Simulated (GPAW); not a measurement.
# Pt (Im-3m) in GPAW: equation of state with r2SCAN

Aim: the equation of state of Pt with r2SCAN.

All numbers are computed with GPAW 26.7.0; they aren't measurements. Logs are shortened: lines on timing, memory, paths and dates and some standing lists are left out, and cuts for length are marked. The log counts tension as positive stress, the text compression.

## Step 1: The crystal as given

It takes space group Im-3m (No. 229, cubic). The conventional cell has a = 3.168 Å, b = 3.168 Å, c = 3.168 Å, α = 90.00°, β = 90.00°, γ = 90.00°. Around Pt (site symmetry m-3m) lie 8 Pt at 2.74 Å.

This isn't the form of Pt at room conditions, which is fcc.

## Step 2: Equation of state, r2SCAN

Input file run.py:

```python
from ase import Atoms
from ase.eos import EquationOfState
from ase.io import Trajectory
from ase.units import GPa
from gpaw import GPAW, PW

atoms = Atoms(['Pt'],
              cell=[[-1.58422, 1.58422, 1.58422],
                    [1.58422, -1.58422, 1.58422],
                    [1.58422, 1.58422, -1.58422]],
              scaled_positions=[[0.0, 0.0, 0.0]],
              pbc=True)

traj = Trajectory('eos.traj', 'w')
volumes, energies = [], []
for x in [0.94, 0.96, 0.98, 1.0, 1.02, 1.04, 1.06]:
    a = atoms.copy()
    a.set_cell(atoms.cell * x**(1 / 3), scale_atoms=True)
    calc = GPAW(mode=PW(600),
                xc='MGGA_X_R2SCAN+MGGA_C_R2SCAN',
                kpts={'size': (12, 12, 12), 'gamma': True},
                occupations={'name': 'fermi-dirac', 'width': 0.05},
                nbands=17,
                convergence={'density': 1e-05, 'energy': 1e-05},
                maxiter=150,
                txt=f'eos-{x:.2f}.txt')
    a.calc = calc
    energies.append(a.get_potential_energy(force_consistent=True))
    volumes.append(a.get_volume())
    p = -a.get_stress()[:3].mean() / GPa
    calc.write(f'eos-{x:.2f}.gpw')
    traj.write(a)
    print(f'{x:.2f} {volumes[-1]:10.4f} A^3 {energies[-1]:14.6f} eV {p:9.3f} GPa', flush=True)

v0, e0, B = EquationOfState(volumes, energies, eos='birchmurnaghan').fit()
print(f'V0 = {v0:.4f} A^3, E0 = {e0:.6f} eV, B0 = {B / GPa:.2f} GPa')
```

Potentials or basis: GPAW PAW data sets (gpaw-data 1.2.1), pw.

Run with:

```sh
$ OMP_NUM_THREADS=1 python run.py
```

Standard output:

```text
__  _  _
 | _ |_)|_||  |
 |__||  | ||/\| - 26.7.0

Input parameters:
  mode=PW(ecut=600.0),
  convergence={'density': 1e-05, 'energy': 1e-05},
  kpts=MonkhorstPack(size=(12, 12, 12), gamma=True),
  maxiter=150,
  nbands=17,
  occupations=Occupations(name='fermi-dirac', width=0.05),
  xc=XC(name='MGGA_X_R2SCAN+MGGA_C_R2SCAN')

Diagonalizing LCAO Hamiltonian
Converting LCAO to pw mode

       Pt

Atoms  # Å, Bohr magnetons
|   | symbol |        x |        y |        z |    initial magnetic moments |
|---|--------|----------|----------|----------|-----------------------------|
| 0 |     Pt | 0.000000 | 0.000000 | 0.000000 | ( 0.0000,  0.0000,  0.0000) |

Unit cell  # Å
| periodic |         x |         y |         z |  lengths |     angles |
|----------|-----------|-----------|-----------|----------|------------|
|      yes | -1.551880 |  1.551880 |  1.551880 | 2.687935 | 109.471221 |
|      yes |  1.551880 | -1.551880 |  1.551880 | 2.687935 | 109.471221 |
|      yes |  1.551880 |  1.551880 | -1.551880 | 2.687935 | 109.471221 |

Number of symmetries: 48
Symmetry operations  # r_c * U_cc + t_c -> r_c
|    | kind |            matrix            |
|----|------|------------------------------|
|  0 |  σ   |  1, 1, 1,  0, 0,-1,  0,-1, 0 |
|  1 |  C4  |  1, 1, 1,  0, 0,-1, -1, 0, 0 |
|  2 |  C2  |  1, 1, 1,  0,-1, 0,  0, 0,-1 |
|  3 |  S6  |  1, 1, 1,  0,-1, 0, -1, 0, 0 |
|  4 |  S6  |  1, 1, 1, -1, 0, 0,  0, 0,-1 |
|  5 |  C4  |  1, 1, 1, -1, 0, 0,  0,-1, 0 |
|  6 |  E   |  1, 0, 0,  0, 1, 0,  0, 0, 1 |
|  7 |  σ   |  1, 0, 0,  0, 1, 0, -1,-1,-1 |
|  8 |  σ   |  1, 0, 0,  0, 0, 1,  0, 1, 0 |
|  9 |  C3  |  1, 0, 0,  0, 0, 1, -1,-1,-1 |
| 10 |  C3  |  1, 0, 0, -1,-1,-1,  0, 1, 0 |
| 11 |  σ   |  1, 0, 0, -1,-1,-1,  0, 0, 1 |
| 12 |  σ   |  0, 1, 0,  1, 0, 0,  0, 0, 1 |
| 13 |  C2  |  0, 1, 0,  1, 0, 0, -1,-1,-1 |
| 14 |  C3  |  0, 1, 0,  0, 0, 1,  1, 0, 0 |
| 15 |  S4  |  0, 1, 0,  0, 0, 1, -1,-1,-1 |
| 16 |  S4  |  0, 1, 0, -1,-1,-1,  1, 0, 0 |
| 17 |  C3  |  0, 1, 0, -1,-1,-1,  0, 0, 1 |
| 18 |  C3  |  0, 0, 1,  1, 0, 0,  0, 1, 0 |
| 19 |  S4  |  0, 0, 1,  1, 0, 0, -1,-1,-1 |
| 20 |  σ   |  0, 0, 1,  0, 1, 0,  1, 0, 0 |
| 21 |  C3  |  0, 0, 1,  0, 1, 0, -1,-1,-1 |
| 22 |  C2  |  0, 0, 1, -1,-1,-1,  1, 0, 0 |
| 23 |  S4  |  0, 0, 1, -1,-1,-1,  0, 1, 0 |
| 24 |  C4  |  0, 0,-1,  1, 1, 1,  0,-1, 0 |
| 25 |  σ   |  0, 0,-1,  1, 1, 1, -1, 0, 0 |
| 26 |  S6  |  0, 0,-1,  0,-1, 0,  1, 1, 1 |
| 27 |  C2  |  0, 0,-1,  0,-1, 0, -1, 0, 0 |
| 28 |  C4  |  0, 0,-1, -1, 0, 0,  1, 1, 1 |
| 29 |  S6  |  0, 0,-1, -1, 0, 0,  0,-1, 0 |
| 30 |  S6  |  0,-1, 0,  1, 1, 1,  0, 0,-1 |
| 31 |  C4  |  0,-1, 0,  1, 1, 1, -1, 0, 0 |
| 32 |  C4  |  0,-1, 0,  0, 0,-1,  1, 1, 1 |
| 33 |  S6  |  0,-1, 0,  0, 0,-1, -1, 0, 0 |
| 34 |  σ   |  0,-1, 0, -1, 0, 0,  1, 1, 1 |
| 35 |  C2  |  0,-1, 0, -1, 0, 0,  0, 0,-1 |
| 36 |  C2  | -1, 0, 0,  1, 1, 1,  0, 0,-1 |
| 37 |  S6  | -1, 0, 0,  1, 1, 1,  0,-1, 0 |
| 38 |  S6  | -1, 0, 0,  0, 0,-1,  1, 1, 1 |
| 39 |  C2  | -1, 0, 0,  0, 0,-1,  0,-1, 0 |
| 40 |  C2  | -1, 0, 0,  0,-1, 0,  1, 1, 1 |
| 41 |  i   | -1, 0, 0,  0,-1, 0,  0, 0,-1 |
| 42 |  S4  | -1,-1,-1,  1, 0, 0,  0, 1, 0 |
| 43 |  C3  | -1,-1,-1,  1, 0, 0,  0, 0, 1 |
| 44 |  C3  | -1,-1,-1,  0, 1, 0,  1, 0, 0 |
| 45 |  σ   | -1,-1,-1,  0, 1, 0,  0, 0, 1 |
| 46 |  S4  | -1,-1,-1,  0, 0, 1,  1, 0, 0 |
| 47 |  C2  | -1,-1,-1,  0, 0, 1,  0, 1, 0 |

BZ-sampling:
  Number of BZ points: 1728
  Number of IBZ points: 72

  Monkhorst-Pack size: [12, 12, 12]
  Monkhorst-Pack shift: [0.041666666666666664, 0.041666666666666664, 0.041666666666666664]

K-points  # in reciprocal-cell coordinates
|     |                                coordinates |     weight |
|-----|--------------------------------------------|------------|
|   0 | ( -0.00000000,  -0.00000000,  -0.00000000) | 0.00057870 |
|   1 | (  0.08333333,  -0.00000000,  -0.00000000) | 0.00694444 |
|   2 | (  0.08333333,   0.08333333,  -0.08333333) | 0.00347222 |
|   3 | (  0.16666667,  -0.00000000,  -0.08333333) | 0.01388889 |
|   4 | (  0.16666667,  -0.00000000,  -0.00000000) | 0.00694444 |
|   5 | (  0.16666667,   0.08333333,  -0.08333333) | 0.01388889 |
|   6 | (  0.16666667,   0.16666667,  -0.16666667) | 0.00347222 |
|   7 | (  0.25000000,  -0.08333333,  -0.08333333) | 0.00462963 |
|   8 | (  0.25000000,  -0.00000000,  -0.08333333) | 0.02777778 |
|   9 | (  0.25000000,  -0.00000000,  -0.00000000) | 0.00694444 |
| ... |                                            |            |
|  71 | (  0.50000000,   0.50000000,   0.50000000) | 0.00057870 |

Plane wave coefficients: 531
Cutoff: 600.0 eV

Spin-components: 1 (collinear spins)
Bands:           17
Projectors:      6
Spin-degeneracy: 2
Datatype:        complex128

Parallelization:
  kpt:    1
  domain: 1
  band:   1

Density:
  Valence electrons: 16.0
  Components: 1
  Grid points: [16 16 16]
  Charge: 0.0  # |e|

Potential:
  Grid points: [16 16 16]

species:
  Pt:
    name:    Platinum
    Z:       78.0
    valence: 16
    core:    62
    charge:  0.0  # [|e|]
    compensation charges:
      type: gauss
      rc: 0.41  # [Å]
      lmax: 2
    cutoffs:
      filter: 2.26  # [Å]
      core: 2.26  # [Å]
    projectors
    | kind |    occ | energy [eV] | rcut [Å] |
    |------|--------|-------------|----------|
    |   6s |  1.000 |      -5.628 |    1.307 |
    |   5p |  6.000 |     -56.051 |    1.371 |
    |   6p |  0.000 |      -0.845 |    1.371 |
    |   5d |  9.000 |      -6.153 |    1.307 |
    |    s |        |      21.583 |    1.307 |
    |    d |        |      21.058 |    1.307 |

    Using partial waves for Pt as LCAO basis

Reference energy: -500375.362767  # eV

eigensolver:
  PPCG
  Converge bands: occupied
  niter=2

density mixing:
  MSR1-Mixer
  Pratt-step length: 0.05
  Maximum mixing coefficient: 0.75
  Old densities: 10
  SVD Regularization: 0.005
  Good broyden scale: 1.0
  Trust region scale: 1.0
  Backstep threshold: 4.0
  History deletion threshold: 6.0
  Fourier metric: weight=20.0, sigma=0.015

occupation numbers:
  Fermi-Dirac:
    width: 0.0500  # eV

poisson solver:
  ecut: 4800.0  # eV

xc functional:
  name: MGGA_X_R2SCAN+MGGA_C_R2SCAN with 2 nearest neighbor stencil

convergence criteria:
[... 6 lines left out ...]
|iter     | |      energy | eigst |  dens |
|---------|-|-------------|-------|-------|
|iter:   1| |  -25.365516 | +0.07 |       |
|iter:   2| |  -22.032118 | -1.62 | -1.24 |
|iter:   3| |  -21.948655 | -3.02 | -1.39 |
|iter:   4| |  -21.889485 | -2.80 | -1.56 |
|iter:   5| |  -21.887061 | -3.21 | -2.00 |
|iter:   6| |  -21.888089 | -3.85 | -2.50 |
|iter:   7| |  -21.888487 | -4.13 | -2.84 |
|iter:   8| |  -21.888472 | -6.58 | -3.45 |
|iter:   9| |  -21.888472c| -7.62c| -4.23 |
|iter:  10| |  -21.888472c| -8.61c| -4.79 |
|iter:  11| |  -21.888472c| -8.45c| -5.64c|

Converged in 11 steps
Energy contributions relative to reference atoms: (reference = -500375.362767)

Energy contributions:
  Kinetic:           6.512987
  Coulomb:          -6.807078
  Zero:             -0.567602
  External:          0.000000
  Xc:              -21.024228
  Entropy:          -0.005101
  Spinorbit:         0.000000
  ----------------------------
  Free energy:     -21.891022
  Extrapolated:    -21.888472

dipole moment: (-5.271139, -5.271139, -5.271139)  # |e|*Ang

Fermi level: 11.722
Eigenvalues  # (at kpt = [-0.000, -0.000, -0.000])
| band index |      eig [eV] | occ [0-2] |
|------------|---------------|-----------|
|          0 |       -41.927 |     2.000 |
|          1 |       -41.927 |     2.000 |
|          2 |       -41.927 |     2.000 |
|          3 |         1.624 |     2.000 |
|          4 |         7.912 |     2.000 |
|          5 |         7.912 |     2.000 |
[... 9 lines left out ...]
|         15 |        42.510 |     0.000 |
|         16 |        42.510 |     0.000 |

No gap
No difference between direct/indirect transitions

Stress tensor  # eV/Ang^3
|         x |         y |         z |
|-----------|-----------|-----------|
| -0.068991 |  0.000000 |  0.000000 |
|  0.000000 | -0.068991 |  0.000000 |
|  0.000000 |  0.000000 | -0.068991 |

# Writing to eos-0.94.gpw (mode='')
```

stdout:

```text
0.94    14.9498 A^3     -21.891022 eV    11.054 GPa
0.96    15.2678 A^3     -21.906783 eV     4.840 GPa
0.98    15.5859 A^3     -21.910958 eV    -0.627 GPa
1.00    15.9040 A^3     -21.904957 eV    -5.430 GPa
1.02    16.2221 A^3     -21.890019 eV    -9.641 GPa
1.04    16.5402 A^3     -21.867256 eV   -13.327 GPa
1.06    16.8582 A^3     -21.837647 eV   -16.546 GPa
V0 = 15.5505 A^3, E0 = -21.911021 eV, B0 = 253.91 GPa
```

eos-0.96.txt:

```text
SCF iterations
|iter     | |      energy | eigst |  dens |
|---------|-|-------------|-------|-------|
|iter:   1| |  -25.404433 | +0.06 |       |
|iter:   2| |  -22.044162 | -1.62 | -1.24 |
|iter:   3| |  -21.963213 | -3.03 | -1.39 |
|iter:   4| |  -21.904778 | -2.80 | -1.56 |
|iter:   5| |  -21.902495 | -3.20 | -1.98 |
[... 32 lines left out ...]
|          4 |         7.629 |     2.000 |
|          5 |         7.629 |     2.000 |
[... 9 lines left out ...]
|         15 |        41.597 |     0.000 |
|         16 |        41.597 |     0.000 |

No gap
No difference between direct/indirect transitions

Stress tensor  # eV/Ang^3
|         x |         y |         z |
|-----------|-----------|-----------|
| -0.030207 |  0.000000 | -0.000000 |
|  0.000000 | -0.030207 |  0.000000 |
| -0.000000 |  0.000000 | -0.030207 |

# Writing to eos-0.96.gpw (mode='')
```

It took 3.1 min on 1 thread of Arm Neoverse V2, shared host; peak memory 0.73 GiB.

What came out:

```
Equilibrium volume : 15.55 Å³/atom (rough: see the caveat)
Bulk modulus       : 254 GPa (rough)
```

Energy against volume, from the lowest point:
| volume (Å³/atom) | energy (meV/atom) |
| --- | --- |
| 14.950 | 19.94 |
| 15.268 | 4.18 |
| 15.586 | 0.00 |
| 15.904 | 6.00 |
| 16.222 | 20.94 |
| 16.540 | 43.70 |
| 16.858 | 73.31 |

Caveat: the PAW data sets were made with another functional, which shifts forces and pressure a little.
